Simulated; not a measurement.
MnRh:

```
CELL_PARAMETERS angstrom
2.77893 0.00000 0.00000
0.00000 2.77893 0.00000
0.00000 0.00000 3.56000
ATOMIC_POSITIONS crystal
Rh 0.50000 0.50000 0.50000
Mn 0.00000 0.00000 0.00000
```

* Program: an electronic-structure code
* Task: relaxation of cell and atoms
* Functional: revPBE
* Dispersion: D3(BJ)
* Potentials or basis: built-in PAW
* Cutoff: 420 eV (not typed: the program's choice for these potentials)
* k mesh: 10 × 10 × 8
* Occupations: fermi-dirac, width 0.05 eV
* Spin: collinear spin, ferromagnetic start
* Starting moments: [0.6, 4.0] μB

At the start: volume 13.75 Å³/atom.

Task: Where does the relaxation end?

Result: It ends after 10 steps and the volume is 13.45 Å³/atom (-2.2 %); space group Pm-3m (No. 221, to 0.05 Å); moment 4.10 μB per cell.

Step by step:
```csv
step,energy change (eV),largest force (eV/Å),volume (Å³)
1,0.0000,0.0000,27.49
2,-0.0496,0.0000,26.37
3,-0.1094,0.0000,26.20
4,-0.1878,0.0000,26.35
5,-0.2044,0.0000,27.23
6,-0.2082,0.0000,26.88
7,-0.2082,0.0000,26.87
8,-0.2098,0.0000,26.87
9,-0.2098,0.0000,26.90
10,-0.2098,0.0000,26.90
```

Final structure:
```
Rh Mn
1.0
     2.99945    0.00000    0.00000
     0.00000    2.99945    0.00000
     0.00000    0.00000    2.98945
Rh Mn
1 1
Cartesian
  1.4997 1.4997 1.4947
  0.0000 0.0000 0.0000
```

Caveat: the plane-wave basis is chosen anew once the cell has moved, so the energies of steps on either side of that aren't comparable; pairwise dispersion overbinds metals, which lowers pressure and volume; the PAW data sets come from PBE, with cores solved anew for the run's functional, which leaves a small shift of forces and pressure.

Run time: the revPBE+D3(BJ) cell relaxation behind this (2 atoms in its input) needed 67 s of wall time on 2 threads of Arm Neoverse V1, with a peak memory of 0.41 GiB. Command: `dft run input.yaml --threads 2 --pin off --max-ram 5632MiB --backend cpu --events-out ev --progress --plain --runs-dir out`. The host was shared, so the time is rough. The program was a development build.
